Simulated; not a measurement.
Band structure of Tl2O

```
Tl O
1.0
     1.75800    1.01498   12.61333
    -1.75800    1.01498   12.61333
     0.00000   -2.02996   12.61333
Tl O
4 2
Direct
  0.29000 0.29000 0.29000
  0.71000 0.71000 0.71000
  0.12300 0.12300 0.12300
  0.87700 0.87700 0.87700
  0.41700 0.41700 0.41700
  0.58300 0.58300 0.58300
```

Atom numbers follow the list: Tl1, Tl2, Tl3, Tl4, O5, O6.

The cell is COD entry 1528007, as deposited and not checked against the literature; nothing was relaxed.

No spin–orbit coupling, which matters for the heavy atoms here.

Theory: DFT, PBE, all-electron LAPW, scalar-relativistic.

Numerical set-up: a Γ-centred 7×7×7 k mesh, Fermi–Dirac smearing of 0.01 eV, basis error target 1 meV/atom, no spin polarisation.

Points in fractions of the reciprocal vectors of this cell: Γ (0, 0, 0), T (0.5, 0.5, 0.5), H2 (0.829, 0.171, 0.5), H0 (0.5, -0.171, 0.171), L (0.5, 0, 0), S0 (0.335, -0.335, 0), S2 (0.665, 0, 0.335), F (0.5, 0, 0.5). The path joins them by straight lines in the order Γ–T–H2–H0–L–Γ–S0–S2–F; legs that retrace an earlier one aren't tabulated. Energies are in eV from the top of the valence band.

(1) List the levels at Γ between -5 and 5 eV.

(2) List the levels at S2 between -5 and 5 eV.

(3) List the levels at L between -5 and 5 eV.

(4) What is the band gap?

## Answers

(1) -1.62, -1.45 (×2), -1.44 (×2), 0.00, 0.54, 4.03, 4.97.

(2) -4.76, -4.73, -4.68, -4.62, -2.59, -2.53, -1.25, -1.24, -0.90, -0.81, 1.97, 2.29, 2.71, 2.89, 3.16, 3.46, 3.93.

(3) -3.39, -3.22, -3.15, -3.02, -1.95 (×2), -0.48, -0.29, 0.45, 0.77, 2.85, 3.18, 4.82.

(4) 0.45 eV, indirect from Γ to L (0.5, 0, 0).

The run behind this (6 atoms in its input) took 1.9 min on 2 threads (processor not recorded). The program was a development build.
